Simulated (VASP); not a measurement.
# GaSe: restarted molecular dynamics, 2 variants

GaSe, P6_3/mmc (no. 194), 8 atoms in the cell. PBE, molecular dynamics; PAW potentials Se, Ga (PBE set).

| Restart from | Temperature at the end (K) | The same without a restart (K) | Potential energy at the end (eV/atom) | The same without a restart (eV/atom) | Electronic steps in the first step after the restart | Time (s) |
|---|---|---|---|---|---|---|
| CONTCAR with velocities, WAVECAR read | 689.0 | 689.0 | -3.61050 | -3.61050 | 4 | 314 |
| CONTCAR with velocities, no WAVECAR | 689.0 | 689.0 | -3.61050 | -3.61050 | 15 | 344 |

Limits: 180 fs of 8 atoms are too short for converged averages; the cell is only 3.2 Å across, so each atom moves in step with near copies of itself.

## Input of the first row

INCAR.step1:
```
SYSTEM = GaSe
  GGA = PE
  PREC = Normal
  ENCUT = 210
  EDIFF = 1E-6
  NELMIN = 4
  NELM = 60
  ALGO = Normal
  LREAL = Auto
  LASPH = .TRUE.
  ISMEAR = 0
  SIGMA = 0.05
  ISYM = 0
  LWAVE = .TRUE.
  LCHARG = .FALSE.
  IBRION = 0
  NSW = 30
  POTIM = 3.0
  TEBEG = 600
  ISIF = 2
  RANDOM_SEED = 725162 0 0
  MDALGO = 4
  NHC_NCHAINS = 3
  NHC_PERIOD = 30
  KPAR = 2
```

INCAR.step2, as INCAR.step1 but for:
```
- LWAVE = .TRUE.
+ LWAVE = .FALSE.
```

KPOINTS:
```
k-points
0
Gamma
  3 3 1
```

POSCAR.step1:
```
GaSe
1.0
    3.7420000000      0.0000000000      0.0000000000
   -1.8710000000      3.2406670610      0.0000000000
    0.0000000000      0.0000000000     15.9190000000
Se Ga
4 4
Direct
    0.6666666667      0.3333333333      0.4000000000
    0.3333333333      0.6666666667      0.9000000000
    0.6666666667      0.3333333333      0.1000000000
    0.3333333333      0.6666666667      0.6000000000
    0.6666666667      0.3333333333      0.8230000000
    0.3333333333      0.6666666667      0.3230000000
    0.6666666667      0.3333333333      0.6770000000
    0.3333333333      0.6666666667      0.1770000000
```

Commands (each step's output is kept before the next begins):
```
cat potpaw_PBE.64/Se/POTCAR potpaw_PBE.64/Ga/POTCAR > POTCAR
cp INCAR.step1 INCAR
cp POSCAR.step1 POSCAR
mpirun -np 2 vasp_std > vasp.out
cp CONTCAR POSCAR
cp INCAR.step2 INCAR
mpirun -np 2 vasp_std > vasp.out
```

Changes of the last row against the first:
```
(step 1)
- LWAVE = True
+ LWAVE = False
```

VASP 6.6.1 took 314 s on 2 cores (AMD EPYC 7R43 (Zen 3)), a shared host.
